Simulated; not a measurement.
**AgBr: the effect of functional**

AgBr:

```xyz
2
Lattice="0.0000 2.8116 2.8116 2.8116 0.0000 2.8116 2.8116 2.8116 0.0000" Properties=species:S:1:pos:R:3 pbc="T T T"
Ag    0.0000    0.0000    0.0000
Br    2.8116    2.8116    2.8116
```

The cell isn't the ideal one: volume scaled by 0.94.

Alike in all runs:

- Program: an electronic-structure code
- Task: single point
- Potentials or basis: all-electron LAPW, scalar-relativistic
- Cutoff: 226 eV (chosen from the basis error)
- Basis error allowed: 0.001 eV/atom
- k mesh: 8 × 8 × 8
- Occupations: fermi-dirac, width 0.05 eV
- Spin: no spin polarisation

One run gave: gap on the mesh 0.38 eV; pressure -1.2 GPa. Which functional did it use?
A. r2SCAN
B. LDA
C. PBEsol

B.

```csv
functional,gap on the mesh (eV),pressure (GPa)
LDA,0.38,-1.2
PBEsol,0.50,1.5
r2SCAN,1.31,4.8
```

A k mesh can miss the band edges.

Time and hardware: 3 timed runs behind this (inputs of 2 atoms) needed 6.4 to 10 s of wall time each, on one thread of AMD EPYC 7R13 (Zen 3). The hosts were shared with other jobs. The program was a development build.
